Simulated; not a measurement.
Relax this structure to zero stress and force, keeping its symmetry:

```
Sr Ca
1.0
     5.71677    0.00000    0.00000
     0.00000    5.71677    0.00000
     0.00000    0.00000    5.71677
Sr Ca
1 3
Cartesian
  0.0000 0.0000 0.0000
  0.0000 2.8584 2.8584
  2.8584 0.0000 2.8584
  2.8584 2.8584 0.0000
```

These are results of DFT PBE, scalar-relativistic, plane waves, PAW, not measurements.

Cutoff 420 eV; k points 8×8×8 on the computed 4-atom cell (Γ-centred); Gaussian smearing, width 0.10 eV; no spin polarisation.

Problem. What does it relax to?

Solution. The volume falls by 1.59 Å³/atom to 45.12 Å³/atom, and the energy falls by 2.5 meV/atom. Final structure:
```cif
data_structure
_symmetry_space_group_name_H-M 'Pm-3m'
_symmetry_Int_Tables_number 221
_cell_length_a 5.6513
_cell_length_b 5.6513
_cell_length_c 5.6513
_cell_angle_alpha 90.000
_cell_angle_beta 90.000
_cell_angle_gamma 90.000
_cell_volume 180.49
loop_
_atom_site_label
_atom_site_type_symbol
_atom_site_symmetry_multiplicity
_atom_site_Wyckoff_symbol
_atom_site_fract_x
_atom_site_fract_y
_atom_site_fract_z
_atom_site_occupancy
Sr1 Sr 1 a 0.00000 0.00000 0.00000 1
Ca1 Ca 3 c 0.00000 0.50000 0.50000 1
```

Course of the relaxation (steps run on the plane waves of an earlier cell, and the basis is chosen afresh near the end, so energy and pressure can step there; trial steps that raised the energy were taken back; energies are free energies):

```tsv
step	E − E_final (meV/atom)	P (GPa)	V (Å³/atom)
1	2.5	-0.50	46.71
2	0.7	-0.28	46.00
3	-0.1	0.01	45.12
4	0.0	0.01	45.12
```

Cost: 1 run of about 0.32 core-minutes, on Intel Xeon 6975P-C (Granite Rapids) (shared hosts).